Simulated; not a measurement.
## NaPN₂, settings compared

The input file (plane waves):

```yaml
crystal:
  lattice:
    - [-2.471645, 2.471645, 3.467789]
    - [2.471645, -2.471645, 3.467789]
    - [2.471645, 2.471645, -3.467789]
  atoms:
    - { symbol: Na, position: [0.5, 0.5, 0.0] }
    - { symbol: Na, position: [0.25, 0.75, 0.5] }
    - { symbol: "N", position: [0.375, 0.2489, 0.3739] }
    - { symbol: "N", position: [0.7511, 0.125, 0.1261] }
    - { symbol: "N", position: [0.875, 0.0011, 0.6261] }
    - { symbol: "N", position: [0.9989, 0.625, 0.8739] }
    - { symbol: P, position: [0.0, 0.0, 0.0] }
    - { symbol: P, position: [0.75, 0.25, 0.5] }
  symmetry: { tolerance: 0.0003 }
kpoints:
  mp_grid: { grid: [5, 5, 5], shift: [0, 0, 0] }
magnetization:
  spin_polarized: false
scf:
  occupations: { method: fermi_dirac }
hamiltonian:
  pseudopotentials: { kind: paw }
  xc: pbe
basis:
  ecutwfc: 420
output:
  forces: true
  stress: true
  eigenvalues: true
```

Launch command:

```bash
dft run input.yaml --threads 1 --pin off --max-ram 2560MiB --backend cpu --events-out ev --progress --plain --runs-dir out
```

Origin of the cell: a database entry, scaled a little.

The smearing width isn't typed, so it takes its default of 0.1 eV.

Output of this run (shortened):

```
Pseudopotentials: kind: paw
Pseudopotential: Na, paw, valence charge 9, recommended cutoff 420 eV (normal), Na.paw
Pseudopotential: N, paw, valence charge 5, recommended cutoff 420 eV (normal), N.paw
Pseudopotential: P, paw, valence charge 5, recommended cutoff 420 eV (normal), P.paw
Functional definition: PBE
  exchange = pbe_x(kappa = kappa, mu = beta*pi^2/3)
  correlation = pbe_c(beta = beta)
Crystal: 8 atoms, lattice volume = 84.739 Å³
Basis set: ecut = 420 eV, 1647 PW (Γ), exchange–correlation on 72×72×72 points (8 copies of the dense FFT grid, shifted against one another)
Bands: 32, of which v1, the nominal top of the filled ones, is band 24 counted from 1 (23 counted from 0)
Symmetry: 8 space group operations
Space group: I-42d (ITA 122), of the structure as read, at distance tolerance 1.3e-3 Å
[… 7 lines left out …]
Initial density: superposition of atomic densities (neutral atoms: chi_scale 0, normalization atom), corrected by the library's trained network
Functional: x = pbe(κ = 0.804, μ = 0.219515), c = pbe(β = 0.066725)
SCF iter   1: F=—  HF=-6025.000370 eV  Δρ=1.53e-3  dr2=6.54e-4
SCF iter   2: F=—  HF=-6025.000785 eV  Δρ=7.98e-4  dr2=1.81e-4  defer=2
SCF iter   3: F=—  HF=-6025.001059 eV  Δρ=3.29e-4  dr2=2.20e-5
SCF iter   4: F=—  HF=-6025.001130 eV  Δρ=6.42e-5  dr2=2.26e-6
SCF iter   5: F=—  HF=-6025.001130 eV  Δρ=1.99e-5  dr2=2.03e-7
SCF iter   6: F=-6025.001129 eV  HF=-6025.001129 eV  Δρ=4.99e-6  dr2=1.35e-8
SCF 1 converged in 6 iterations: F = -6025.001129 eV  dr2 = 1.35e-8
SCF converged after 6 iterations
Free energy (F): -6025.001129 eV
Harris-Foulkes:  -6025.001129 eV  (|F-HF|=9.06e-9)
Internal energy: -6025.001129 eV  (E = F + TS)
E sigma→0 (E₀):  -6025.001129 eV
Fermi energy:    9.882510 eV
--- Per-component energies (eV) ---
  E_band       = -327.453904
  E_kinetic    = 943.390530
  E_local      = -3193.809953  (includes V_loc(G=0)·N_el)
  E_nonlocal   = 475.384438
  E_hartree    = 1080.766539
  E_xc         = -451.906689
  E_vxc        = -541.299525  (∫ρ·V_xc dr)
  E_paw        = -2175.597887  (= ΣΔE_a)
  E_vpaw       = -172.654306  (= ΣTr[D̂ρ^β])
  E_aug_tail   = 0.000480  (compensation charges beyond the density's cutoff)
  E_ewald      = -2703.228587
  E_smearing   = -0.000000  (= −TS)
  Σ components = -6025.001129   (vs F -6025.001129, Δ=0.00e0)
--- Forces (eV/Å), atoms counted from 1 ---
  atom   1  Na    -0.000000    -0.000000    -0.000000
  atom   2  Na    -0.000000     0.000000    -0.000000
  atom   3  N      0.466246    -0.000000     0.000000
  atom   4  N     -0.000000    -0.466246     0.000000
  atom   5  N     -0.466246    -0.000000     0.000000
  atom   6  N     -0.000000     0.466246     0.000000
  atom   7  P     -0.000000    -0.000000     0.000000
  atom   8  P     -0.000000     0.000000     0.000000
  max |Σ_I F_I| component: 2.29e-16 eV/Å
--- Stress (GPa, compression-positive) ---
        8.671960       0.000000       0.000000
       -0.000000       8.671960      -0.000000
        0.000000       0.000000       8.249304
  P = ⅓ Tr σ = 8.5311 GPa (85.311 kbar)
```

The same input was run again with these changes:

1. `hamiltonian.xc` pbe → r2scan; `hamiltonian.dispersion` default → d4; `basis.ecutwfc` 420 → "700 eV"
2. `kpoints.mp_grid.grid` [5, 5, 5] → [8, 8, 8]; `hamiltonian.xc` pbe → lda; `scf.algorithm` default → density_mixing
3. `accuracy` default → low
4. `kpoints.mp_grid.kspacing` default → 0.3; `scf.max_iter` default → 60

| run | end | SCF iterations | P (GPa) | max force component (eV/Å) | moment (μB) | ΔE(σ→0) (meV/atom) |
| --- | --- | --- | --- | --- | --- | --- |
| base | converged | 6 | 8.53 | 0.466 | – | 0 |
| 1 | converged | 6 | 1.91 | 0.250 | – | – |
| 2 | converged | 6 | -0.22 | 0.227 | – | – |
| 3 | converged | 6 | 8.53 | 0.466 | – | 0.00 |
| 4 | input refused | 0 | – | – | – | – |

Energies are compared only where functional, datasets, charge and starting cell are the same.

Time of the base run: 5.2 s on 1 thread of Arm Neoverse V1, on a shared host, peak memory 0.31 GiB, from the program's own first density.
